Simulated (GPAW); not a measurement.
# VSe2 (P-3m1) in GPAW: notebook

One crystal, VSe2, is run at these levels: LDA, PBEsol; tasks: single point.

Everything below comes from runs of GPAW 26.7.0. Logs are shortened: lines on timing, memory, paths and dates and some standing lists are left out, and cuts for length are marked. The log counts tension as positive stress, the text compression.

## (1) The crystal as given

Symmetry: P-3m1, No. 164, trigonal system. The conventional cell has a = 3.355 Å, b = 3.355 Å, c = 6.134 Å, α = 90.00°, β = 90.00°, γ = 120.00°. Se (site symmetry 3m) is surrounded by 3 V at 2.47 Å. Around V (site symmetry -3m) lie 6 Se at 2.47 Å.

## (2) Single point, LDA, collinear spin, ferromagnetic start

Input file run.py:

```python
from ase import Atoms
from ase.dft.bandgap import bandgap
from ase.io import write
from ase.units import GPa
from gpaw import GPAW, PW

atoms = Atoms(['Se', 'Se', 'V'],
              cell=[[3.355, 0.0, 0.0],
                    [-1.6775, 2.9055152297, 0.0],
                    [0.0, 0.0, 6.134]],
              scaled_positions=[[0.6666666667, 0.3333333333, 0.75],
                                [0.3333333333, 0.6666666667, 0.25],
                                [0.0, 0.0, 0.0]],
              pbc=True)
atoms.set_initial_magnetic_moments([0.0, 0.0, 3.0])

calc = GPAW(mode=PW(450),
            xc='LDA',
            kpts={'size': (7, 7, 4), 'gamma': True},
            occupations={'name': 'fermi-dirac', 'width': 0.05},
            nbands=25,
            maxiter=120,
            txt='gpaw.txt')
atoms.calc = calc
energy = atoms.get_potential_energy()
forces = atoms.get_forces()
stress = atoms.get_stress()
calc.write('gs.gpw')
write('result.traj', atoms)
print(f'Energy: {energy:.6f} eV')
print('Forces (eV/A):')
print(forces.round(4))
print('Stress (GPa):', (stress / GPa).round(3))
print('Moments:', calc.get_magnetic_moments().round(3))
print('Fermi level:', round(calc.get_fermi_level(), 4), 'eV')
print(f'Gap: {bandgap(calc)[0]:.4f} eV, direct: {bandgap(calc, direct=True)[0]:.4f} eV')
```

Potentials or basis: the program's PAW data sets (release 1.2.1) made for this functional, pw.

Run with:

```console
OMP_NUM_THREADS=1 python run.py
```

gpaw.txt:

```text
__  _  _
 | _ |_)|_||  |
 |__||  | ||/\| - 26.7.0

Input parameters:
  mode=PW(ecut=450.00000000000006),
  kpts=MonkhorstPack(size=(7, 7, 4), gamma=True),
  maxiter=120,
  nbands=25,
  occupations=Occupations(name='fermi-dirac', width=0.05),
  xc=XC(name='LDA')

Diagonalizing LCAO Hamiltonian
Converting LCAO to pw mode

            Se

         Se

       V

Atoms  # Å, Bohr magnetons
|   | symbol |         x |        y |        z |    initial magnetic moments |
|---|--------|-----------|----------|----------|-----------------------------|
| 0 |     Se |  1.677500 | 0.968505 | 4.600500 | ( 0.0000,  0.0000,  0.0000) |
| 1 |     Se | -0.000000 | 1.937010 | 1.533500 | ( 0.0000,  0.0000,  0.0000) |
| 2 |      V |  0.000000 | 0.000000 | 0.000000 | ( 0.0000,  0.0000,  3.0000) |

Unit cell  # Å
| periodic |         x |        y |        z |  lengths |     angles |
|----------|-----------|----------|----------|----------|------------|
|      yes |  3.355000 | 0.000000 | 0.000000 | 3.355000 |  90.000000 |
|      yes | -1.677500 | 2.905515 | 0.000000 | 3.355000 |  90.000000 |
|      yes |  0.000000 | 0.000000 | 6.134000 | 6.134000 | 120.000000 |

Number of symmetries: 12
Symmetry operations  # r_c * U_cc + t_c -> r_c
|    | kind |            matrix            |
|----|------|------------------------------|
|  0 |  σ   |  1, 1, 0,  0,-1, 0,  0, 0, 1 |
|  1 |  S6  |  1, 1, 0, -1, 0, 0,  0, 0,-1 |
|  2 |  E   |  1, 0, 0,  0, 1, 0,  0, 0, 1 |
|  3 |  C2  |  1, 0, 0, -1,-1, 0,  0, 0,-1 |
|  4 |  C2  |  0, 1, 0,  1, 0, 0,  0, 0,-1 |
|  5 |  C3  |  0, 1, 0, -1,-1, 0,  0, 0, 1 |
|  6 |  S6  |  0,-1, 0,  1, 1, 0,  0, 0,-1 |
|  7 |  σ   |  0,-1, 0, -1, 0, 0,  0, 0, 1 |
|  8 |  σ   | -1, 0, 0,  1, 1, 0,  0, 0, 1 |
|  9 |  i   | -1, 0, 0,  0,-1, 0,  0, 0,-1 |
| 10 |  C3  | -1,-1, 0,  1, 0, 0,  0, 0, 1 |
| 11 |  C2  | -1,-1, 0,  0, 1, 0,  0, 0,-1 |

BZ-sampling:
  Number of BZ points: 196
  Number of IBZ points: 28

  Monkhorst-Pack size: [7, 7, 4]
  Monkhorst-Pack shift: [0.0, 0.0, 0.125]

K-points  # in reciprocal-cell coordinates
|     |                                coordinates |     weight |
|-----|--------------------------------------------|------------|
|   0 | (  0.00000000,   0.00000000,   0.00000000) | 0.00510204 |
|   1 | (  0.00000000,   0.00000000,   0.25000000) | 0.01020408 |
|   2 | (  0.00000000,   0.00000000,   0.50000000) | 0.00510204 |
|   3 | (  0.14285714,   0.00000000,  -0.25000000) | 0.03061224 |
|   4 | (  0.14285714,   0.00000000,   0.00000000) | 0.03061224 |
|   5 | (  0.14285714,   0.00000000,   0.25000000) | 0.03061224 |
|   6 | (  0.14285714,   0.00000000,   0.50000000) | 0.03061224 |
|   7 | (  0.28571429,  -0.14285714,   0.00000000) | 0.03061224 |
|   8 | (  0.28571429,  -0.14285714,   0.25000000) | 0.06122449 |
|   9 | (  0.28571429,  -0.14285714,   0.50000000) | 0.03061224 |
| ... |                                            |            |
|  27 | (  0.42857143,   0.42857143,   0.50000000) | 0.03061224 |

Plane wave coefficients: 1311
Cutoff: 450.00000000000006 eV

Spin-components: 2 (collinear spins)
Bands:           25
Projectors:      16
Spin-degeneracy: 1
Datatype:        complex128

Parallelization:
  kpt:    1
  domain: 1
  band:   1

Density:
  Valence electrons: 25.0
  Components: 2
  Grid points: [18 18 32]
  Charge: 0.0  # |e|

Potential:
  Grid points: [18 18 32]

species:
  Se:
    name:    Selenium
    Z:       34.0
    valence: 6
    core:    28
    charge:  0.0  # [|e|]
    compensation charges:
      type: gauss
      rc: 0.27  # [Å]
      lmax: 2
    cutoffs:
      filter: 1.77  # [Å]
      core: 2.67  # [Å]
    projectors
    | kind |    occ | energy [eV] | rcut [Å] |
    |------|--------|-------------|----------|
    |   4s |  2.000 |     -17.472 |    0.847 |
    |   4p |  4.000 |      -6.656 |    1.005 |
    |    s |        |       9.739 |    0.847 |
    |    p |        |      20.555 |    1.005 |
    |    d |        |       0.000 |    0.847 |

    Using partial waves for Se as LCAO basis

  V:
    name:    Vanadium
    Z:       23.0
    valence: 13
    core:    10
    charge:  0.0  # [|e|]
    compensation charges:
      type: gauss
      rc: 0.37  # [Å]
      lmax: 2
    cutoffs:
      filter: 2.14  # [Å]
      core: 0.96  # [Å]
    projectors
    | kind |    occ | energy [eV] | rcut [Å] |
    |------|--------|-------------|----------|
    |   3s |  2.000 |     -69.819 |    1.254 |
    |   4s |  2.000 |      -4.846 |    1.254 |
    |   3p |  6.000 |     -43.961 |    1.281 |
    |   4p |  0.000 |      -1.526 |    1.281 |
    |   3d |  3.000 |      -5.381 |    1.169 |
    |    d |        |      21.830 |    1.169 |

    Using partial waves for V as LCAO basis

Reference energy: -157801.949116  # eV

eigensolver:
  PPCG
  Converge bands: occupied
  niter=2

density mixing:
  MSR1-Mixer
  Pratt-step length: 0.05
  Maximum mixing coefficient: 0.75
  Old densities: 10
  SVD Regularization: 0.005
  Good broyden scale: 1.0
  Trust region scale: 1.0
  Backstep threshold: 4.0
  History deletion threshold: 6.0
  Fourier metric: weight=20.0, sigma=0.015

occupation numbers:
  Fermi-Dirac:
    width: 0.0500  # eV

poisson solver:
  ecut: 3600.0000000000005  # eV

xc functional:
  name: None

convergence criteria:
- Maximum [total energy] change in last 3 cyles: 0.0005 eV / valence electron
- Maximum integral of absolute [dens]ity change: 0.0001 electrons / valence electron
- Maximum integral of absolute [eigenst]ate change: 4e-08 eV^2 / valence electron
maximum number of iterations: 120

SCF iterations
|iter     | |      energy | eigst |  dens |  magmom |
|---------|-|-------------|-------|-------|---------|
|iter:   1| |  -19.722501 | +0.11 |       |  +3.0027|
|iter:   2| |  -19.674334 | -2.06 | -0.91 |  +2.9137|
|iter:   3| |  -22.534975 | -1.00 | -0.92 |  +1.4633|
|iter:   4| |  -23.931153 | -1.10 | -0.71 |  +1.9699|
|iter:   5| |  -20.161329 | -1.47 | -0.67 |  +1.4189|
|iter:   6| |  -19.993573 | -2.01 | -1.15 |  +0.6414|
|iter:   7| |  -19.975269 | -2.94 | -1.60 |  +0.5812|
|iter:   8| |  -19.977319 | -4.22 | -2.13 |  +0.5172|
|iter:   9| |  -19.975762c| -4.38 | -2.29 |  +0.4816|
|iter:  10| |  -19.975683c| -5.46 | -2.82 |  +0.4771|
|iter:  11| |  -19.975678c| -6.74 | -3.49 |  +0.4761|
|iter:  12| |  -19.975671c| -7.65c| -4.03c|  +0.4756|

Converged in 12 steps
Energy contributions relative to reference atoms: (reference = -157801.949116)

Energy contributions:
  Kinetic:          13.166334
  Coulomb:         -14.104260
  Zero:              0.032494
  External:          0.000000
  Xc:              -19.061806
  Entropy:          -0.016866
  Spinorbit:         0.000000
  ----------------------------
  Free energy:     -19.984104
  Extrapolated:    -19.975671

dipole moment: (-4.076580, -7.060844, -14.906554)  # |e|*Ang

Total magnetic moment: (0.000000, 0.000000, 0.475650)

Local magnetic moments
|        x |        y |         z |
|----------|----------|-----------|
| 0.000000 | 0.000000 | -0.014618 |  # Se   0
| 0.000000 | 0.000000 | -0.014618 |  # Se   1
| 0.000000 | 0.000000 |  0.450260 |  # V    2

Fermi level: 6.725
Eigenvalues  # (at kpt = [0.000, 0.000, 0.000])
| band index |      eig [eV] | occ [0-1] |      eig [eV] | occ [0-1] |
|------------|---------------|-----------|---------------|-----------|
|          0 |       -57.568 |     1.000 |       -57.117 |     1.000 |
|        ... |               |           |               |           |
|          4 |        -7.938 |     1.000 |        -7.928 |     1.000 |
|          5 |        -6.523 |     1.000 |        -6.525 |     1.000 |
|          6 |         0.714 |     1.000 |         0.772 |     1.000 |
|          7 |         4.185 |     1.000 |         4.348 |     1.000 |
|          8 |         4.185 |     1.000 |         4.348 |     1.000 |
|          9 |         6.382 |     0.999 |         6.403 |     0.998 |
|         10 |         6.382 |     0.999 |         6.748 |     0.385 |
|         11 |         6.391 |     0.999 |         6.785 |     0.231 |
|         12 |         6.396 |     0.999 |         6.785 |     0.231 |
|         13 |         7.538 |     0.000 |         7.531 |     0.000 |
|         14 |         7.538 |     0.000 |         7.531 |     0.000 |
|         15 |         9.912 |     0.000 |        10.042 |     0.000 |
|         16 |         9.912 |     0.000 |        10.042 |     0.000 |
|         17 |        12.773 |     0.000 |        12.837 |     0.000 |
|         18 |        12.967 |     0.000 |        13.017 |     0.000 |
|        ... |               |           |               |           |
|         24 |        19.852 |     0.000 |        19.902 |     0.000 |

No gap
No difference between direct/indirect transitions

Forces  # eV/Ang
|        x |        y |        z |
|----------|----------|----------|
|  0.00000 |  0.00000 |  0.03568 |  # Se   0
| -0.00000 | -0.00000 | -0.03568 |  # Se   1
| -0.00000 |  0.00000 |  0.00000 |  # V    2

Stress tensor  # eV/Ang^3
|         x |         y |        z |
|-----------|-----------|----------|
|  0.035947 | -0.000000 | 0.000000 |
| -0.000000 |  0.035947 | 0.000000 |
|  0.000000 |  0.000000 | 0.014482 |

# Writing to gs.gpw (mode='')
```

Run time: 46 s. Hardware: 1 thread of Arm Neoverse V1, shared host; peak memory 0.17 GiB.

What came out:

```
Free energy            : -19.9841 eV
Pressure               : -4.6 GPa
Largest force          : 0.036 eV/Å
Band gap on the k mesh : none (metal or under the smearing width)
Net moment             : 0.48 μB per cell
Site moments           : Se -0.01; V +0.45 μB
```

Forces on the atoms (eV/Å):
```
Se   0.000  0.000  0.036
Se   0.000  0.000 -0.036
V    0.000  0.000  0.000
```

Levels at points of the mesh, in eV from the Fermi level:
Spin up:
| k point | band 9 | band 10 | band 11 | band 12 | band 13 | band 14 | band 15 | band 16 | band 17 | band 18 |
| --- | --- | --- | --- | --- | --- | --- | --- | --- | --- | --- |
| (0.00, 0.00, 0.00) | -2.54 | -0.34 | -0.34 | -0.33 | -0.33 | 0.81 | 0.81 | 3.19 | 3.19 | 6.05 |
| (0.00, 0.00, 0.50) | -2.51 | -2.51 | -0.35 | -0.35 | 0.42 | 0.65 | 0.65 | 3.43 | 3.43 | 6.57 |
Spin down:
| k point | band 9 | band 10 | band 11 | band 12 | band 13 | band 14 | band 15 | band 16 |
| --- | --- | --- | --- | --- | --- | --- | --- | --- |
| (0.00, 0.00, 0.00) | -2.38 | -0.32 | 0.02 | 0.06 | 0.06 | 0.81 | 0.81 | 3.32 |
| (0.00, 0.00, 0.50) | -2.35 | -2.35 | 0.05 | 0.05 | 0.64 | 0.64 | 0.77 | 3.56 |

Caveat: the cutoff is short for stress and forces, so pressures can be off by a GPa or more. With open d or f shells a metallic result of LDA can be an artefact of self-interaction; +U or a hybrid may open a gap.

## (3) Single point, PBEsol, collinear spin, ferromagnetic start

run.py: that of step 2 with these lines changed.

```diff
@@ -4,3 +4,5 @@
 from ase.units import GPa
-from gpaw import GPAW, PW
+from gpaw import GPAW, PW, setup_paths
+
+setup_paths.insert(0, '.')
 
@@ -17,3 +19,3 @@
 calc = GPAW(mode=PW(450),
-            xc='LDA',
+            xc='PBEsol',
             kpts={'size': (7, 7, 4), 'gamma': True},
```

Potentials or basis: PAW data sets generated in the run's folder for this functional, pw.

Run with:

```console
gpaw-setup -f PBEsol Se V
OMP_NUM_THREADS=1 python run.py
```

It took 54 s on 1 thread of Arm Neoverse V1, shared host; peak memory 0.18 GiB.

It converged, with:

```yaml
Free_energy: -18.9550 eV
Pressure: -1.4 GPa
Largest_force: 0.211 eV/Å
Band_gap_on_the_k_mesh: none (metal or under the smearing width)
Net_moment: 0.61 μB per cell
Site_moments: Se -0.03; V +0.60 μB
```

Forces on the atoms (eV/Å):
```
Se   0.000  0.000 -0.211
Se   0.000  0.000  0.211
V    0.000  0.000  0.000
```

Stress tensor (GPa, compression positive):
```
-2.59  0.00  0.00
 0.00 -2.59  0.00
 0.00  0.00  1.04
```

Levels at points of the mesh, in eV from the Fermi level:
Spin up:
```tsv
k point	band 11	band 12	band 13	band 14	band 15	band 16
(0.00, 0.00, 0.00)	-0.43	-0.41	-0.33	0.84	0.84	3.20
(0.00, 0.00, 0.50)	-0.44	-0.44	0.34	0.68	0.68	3.44
```
Spin down:
```tsv
k point	band 8	band 9	band 10	band 11	band 12	band 13	band 14	band 15	band 16	band 17
(0.00, 0.00, 0.00)	-2.35	-2.35	-0.34	0.14	0.18	0.18	0.80	0.80	3.35	3.35
(0.00, 0.00, 0.50)	-3.11	-2.32	-2.32	0.18	0.18	0.64	0.64	0.88	3.59	3.59
```

Caveat: the cutoff is short for stress and forces, so pressures can be off by a GPa or more; this functional lacks dispersion, which binds the layers, so the pressure and a relaxed spacing across them are unreliable. With open d or f shells a metallic result of PBEsol can be an artefact of self-interaction; +U or a hybrid may open a gap.
